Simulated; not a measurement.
Crystal: EuCd2P2.

```
CELL_PARAMETERS angstrom
4.33973 0.00000 0.00000
-2.16986 3.75832 0.00000
0.00000 0.00000 7.13262
ATOMIC_POSITIONS crystal
Eu 0.00000 0.00000 0.00000
Cd 0.33333 0.66667 0.63841
Cd 0.66667 0.33333 0.36159
P 0.33333 0.66667 0.24703
P 0.66667 0.33333 0.75297
```

The cell is a database's computed one.

| Property | Result |
| --- | --- |
| Program | unnamed code |
| Task | relaxation of cell and atoms |
| Functional | PBEsol |
| Dispersion | D4 |
| Potentials or basis | built-in PAW |
| Cutoff | 420 eV (not typed: the program's choice for these potentials) |
| k mesh | 7 × 7 × 4 |
| Occupations | fermi-dirac, width 0.05 eV |
| Spin | collinear spin, ferromagnetic start |
| Starting moments | [7.0, 0.0, 0.0, 0.0, 0.0] μB |

At the start: volume 23.27 Å³/atom.

**Question.** How do energy, volume and symmetry change on relaxing?

**Answer.** It ends after 6 steps and the volume is 21.48 Å³/atom (-7.7 %); space group P-3m1 (No. 164, to 0.05 Å); moment 7.00 μB per cell.

The path:
```
step  energy change (eV)  largest force (eV/Å)  volume (Å³)
   1              0.0000                0.0624       116.33
   2             -0.1122                0.1849       104.16
   3             -0.1378                0.0402       107.94
   4             -0.1384                0.0581       107.40
   5             -0.1389                0.0016       107.40
   6             -0.1362                0.0020       107.40
```

Final structure:
```
Eu Cd P
1.0
     4.25415    0.00000    0.00000
    -2.12707    3.68420    0.00000
     0.00000    0.00000    6.85244
Eu Cd P
1 2 2
Direct
  0.00000 0.00000 0.00000
  0.33333 0.66667 0.63993
  0.66667 0.33333 0.36007
  0.33333 0.66667 0.23999
  0.66667 0.33333 0.76001
```

Caveat: the plane-wave basis is chosen anew once the cell has moved, so the energies of steps on either side of that aren't comparable; a cell with one magnetic atom can't hold antiferromagnetic order, which such compounds often take; without U or exact exchange the f levels are misplaced, which can close gaps and shift moments and volumes; the PAW data sets come from PBE, with cores solved anew for the run's functional, which leaves a small shift of forces and pressure.

Time and hardware: the PBEsol+D4 cell relaxation behind this (5 atoms in its input) needed 47 s of wall time on 2 threads of Intel Xeon Platinum 8488C (Sapphire Rapids), with a peak memory of 0.63 GiB. Command: `dft run input.yaml --threads 2 --pin off --max-ram 5632MiB --backend cpu --events-out ev --progress --plain --runs-dir out`. The host was shared, and the program was a development build.
